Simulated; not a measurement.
# MgPd: moving Mg off its site

MgPd, Pm-3m, a = 3.160 Å (as given, not relaxed at this level: -1.7 GPa). The structure is a COD entry; whether it is the stable form wasn't checked. The program: PBEsol, PAW, 420 eV, Γ-centred 16×16×16 mesh on 2 atoms, Gaussian smearing 0.15 eV; no spin polarisation.

```
Mg Pd
1.0
     3.16000    0.00000    0.00000
     0.00000    3.16000    0.00000
     0.00000    0.00000    3.16000
Mg Pd
1 1
Cartesian
  0.0000 0.0000 0.0000
  1.5800 1.5800 1.5800
```

Atom 1 (Mg) moves by x along the unit vector (-0.577, -0.577, -0.577), with its periodic images; all else is held. y is the free energy of the cell over the start, F the force along the path summed over the moved atoms. Symmetry makes y even in x.

```
  x (Å) y (meV) F (eV/Å)
-0.1000    21.22      0.43
-0.0500        ?         ?
 0.0000     0.00      0.00
 0.0125     0.33     -0.05
 0.0250     1.32     -0.11
 0.0375     2.96     -0.16
 0.0625     8.24     -0.26
 0.0750    11.89     -0.32
 0.0875    16.22     -0.37
```

Task: Fit y = c2 x² + c4 x⁴ to the energies of the other rows, give the force constant, and predict energy and force of the missing row.

Result: Least squares on the rows shown. y = 2103.1 x² + 1915.7 x⁴. The force constant is 2 c2 = 4.21 eV/Å² (for all images moving together, not for a lone atom). With two atoms in a cubic cell this is the optical mode at Γ (in a metal it hangs on mesh and smearing): ω = 521.5 √(2 c2/μ) = 240 cm⁻¹ for μ = 19.79 u. The force −dy/dx at the missing row is 0.21 eV/Å (computed 0.21). At x = -0.0500 the fit asked for gives 5.27 meV. The run gave 5.27 meV, the same to the digits shown.

Cost: 9 of the runs behind this (PBEsol single point; inputs of 2 atoms) needed 6.7 to 15 s of wall time each (median 15 s), on one thread of Arm Neoverse V1 or Arm Neoverse V2. Launch command: `dft run input.yaml --threads 1 --pin off --max-ram 2560MiB --backend cpu --events-out ev --progress --plain --runs-dir out`. The hosts were shared with other jobs. The program was a development build.
